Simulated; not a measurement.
Here is a calculation.

The input input.yaml:

```yaml
crystal:
  lattice:
    - [4.095, 0.0, 0.0]
    - [0.0, 4.095, 0.0]
    - [0.0, 0.0, 4.095]
  atoms:
    - { symbol: Ga, position: [0.5, 0.5, 0.0] }
    - { symbol: Ga, position: [0.5, 0.0, 0.5] }
    - { symbol: Ga, position: [0.0, 0.5, 0.5] }
    - { symbol: Sc, position: [0.0, 0.0, 0.0] }
hamiltonian:
  xc: pbe
  pseudopotentials: { kind: paw }
kpoints:
  mp_grid: { grid: [7, 7, 7] }
scf:
  occupations: { method: gaussian, width: 0.025 }
output:
  forces: true
  stress: true
  eigenvalues: true
```

Potentials or basis: built-in PAW.

Run with:

```console
$ dft run input.yaml --threads 2 --pin off --max-ram 5632MiB --backend cpu --events-out ev --progress --plain --runs-dir out
```

(1) Predict the band gap on the k mesh.

(2) Estimate the pressure.

## Answers

(1) none (metal or under the smearing width).

(2) 1.2 GPa.

Timing: a run of the PBE single point behind this (4 atoms in its input) needed 1.1 s of wall time on 2 threads of Arm Neoverse V2, with a peak memory of 0.32 GiB. The host was shared with other jobs. The program was a development build.
